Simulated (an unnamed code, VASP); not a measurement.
# RbCl: VASP beside the unnamed code

INCAR

```
SYSTEM = RbCl
PREC = Accurate ; ENCUT = 520
EDIFF = 1E-7 ; ISMEAR = -1
SIGMA = 0.05 ; LREAL = .False.
LASPH = .True. ; NELM = 60
ALGO = Normal ; ISIF = 2
LWAVE = .False. ; LCHARG = .False.
GGA = PE ; NBANDS = 15
```

KPOINTS

```
Automatic mesh
0
Gamma
  7 7 7
  0 0 0
```

Contents of POSCAR:

```
RbCl
1.0
    3.9095538046      0.0000000000      0.0000000000
    0.0000000000      3.9095538046      0.0000000000
    0.0000000000      0.0000000000      3.9095538046
Rb Cl
1 1
Direct
    0.0000000000      0.0000000000      0.0000000000
    0.5000000000      0.5000000000      0.5000000000
```

input.yaml

```yaml
crystal:
  lattice:
    - [3.9095538046, 0.0, 0.0]
    - [0.0, 3.9095538046, 0.0]
    - [0.0, 0.0, 3.9095538046]
  atoms:
    - { symbol: Rb, position: [0.0, 0.0, 0.0] }
    - { symbol: Cl, position: [0.5, 0.5, 0.5] }
hamiltonian:
  xc: pbe
  pseudopotentials: { kind: paw }
kpoints:
  mp_grid: { grid: [7, 7, 7] }
scf:
  occupations: { method: fermi_dirac, width: 0.05 }
output:
  forces: true
  stress: true
  eigenvalues: true
```

Change from the starting cell: volume scaled by 0.98.

Alike in both runs: task single point; functional PBE; k mesh 7 × 7 × 7; occupations fermi-dirac, width 0.05 eV; no spin polarisation.

```csv
,VASP,unnamed code
version,VASP 6.6.1,unnamed code
potentials or method,"VASP PAW PBE potentials, release 64 (Rb_sv, Cl)",unnamed-code PAW
plane-wave cutoff (eV),520,420
valence electrons in the cell,16,16
```

|  | VASP | unnamed code | unnamed code less VASP |
| --- | --- | --- | --- |
| gap on the k mesh at the Fermi level (eV) | 5.08 | 5.08 | +0.002 |
| least direct gap on the mesh (eV) | 5.15 | 5.15 | +0.001 |
| pressure (GPa) | 1.4 | 1.4 | -0.02 |

Caveats: an odd mesh through Γ misses points on the zone boundary, where band edges often lie (VASP); odd divisions of the mesh miss points on the zone boundary, where band edges often lie, so the gap on the mesh can be too wide (unnamed code).

Run times:

|  | VASP | unnamed code |
| --- | --- | --- |
| wall time | not given | 1.6 s |
| run on | 1 core | 1 thread |
| processor | Intel Xeon Platinum 8559C (Emerald Rapids) | Intel Xeon at 2.3 GHz |
| launch command | `mpirun -np 1 vasp_std > vasp.out` | `dft run input.yaml --threads 1 --pin off --max-ram 3584MiB --backend cpu --events-out ev --progress --plain --runs-dir out` |

Each time is that of a single run on a shared host, so it is rough. A time includes anything else that the run computed. The unnamed code was a development build.
